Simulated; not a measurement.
## One atom moved over a plane in BaAlGeH

All numbers below come from DFT PBEsol, scalar-relativistic, plane waves, PAW. Cutoff 420 eV, Γ-centred 6×6×6 k-points, Gaussian smearing of 0.05 eV. No spin polarisation. Energies are free energies at this smearing, counted from the undisturbed cell; pressure is positive in compression.

The undisturbed cell (as given, not relaxed at this level; it stands at -1.2 GPa):

```yaml
crystal:
  lattice:
    - [4.34484, 0.00000, 0.00000]
    - [-2.17242, 3.76274, 0.00000]
    - [0.00000, 0.00000, 5.21606]
  atoms:
    - { symbol: Ba, position: [0.00000, 0.00000, 0.00000] }
    - { symbol: Al, position: [0.66667, 0.33333, 0.53950] }
    - { symbol: Ge, position: [0.33333, 0.66667, 0.45510] }
    - { symbol: H, position: [0.66667, 0.33333, 0.87030] }
```

Atom 3 (Ge) is moved by p along (0.707, 0.707, 0.000) and q along (0.000, 0.000, 1.000) (Å), all else fixed. Points are written (p, q).

Energy above the undisturbed cell in eV/cell (a dash: not computed):

| p \ q | -0.600 | -0.300 | 0.000 | 0.300 | 0.600 |
| --- | --- | --- | --- | --- | --- |
| -0.600 | 1.82 | ? | 2.07 | 2.50 | ? |
| -0.300 | ? | 0.46 | 0.42 | 0.58 | 0.83 |
| 0.000 | 0.57 | 0.11 | 0.00 | 0.10 | 0.35 |
| 0.300 | 0.85 | 0.40 | 0.32 | 0.45 | ? |
| 0.600 | 1.68 | 1.18 | 1.16 | 1.37 | 1.68 |

(1) Fill in the withheld energies.

## Answers

(1) (-0.600, -0.300): 1.73; (-0.600, 0.600): 2.79; (-0.300, -0.600): 0.86; (0.300, 0.600): 0.71.

Cost: 25 of the runs behind this (PBEsol single point; inputs of 4 atoms) needed 3.1 to 11 s of wall time each (median 9.2 s), on one thread of Arm Neoverse V1 or Intel Xeon 6975P-C (Granite Rapids). Launch command: `dft run input.yaml --threads 1 --pin off --max-ram 2560MiB --backend cpu --events-out ev --progress --plain --runs-dir out`. The hosts were shared, and the program was a development build.
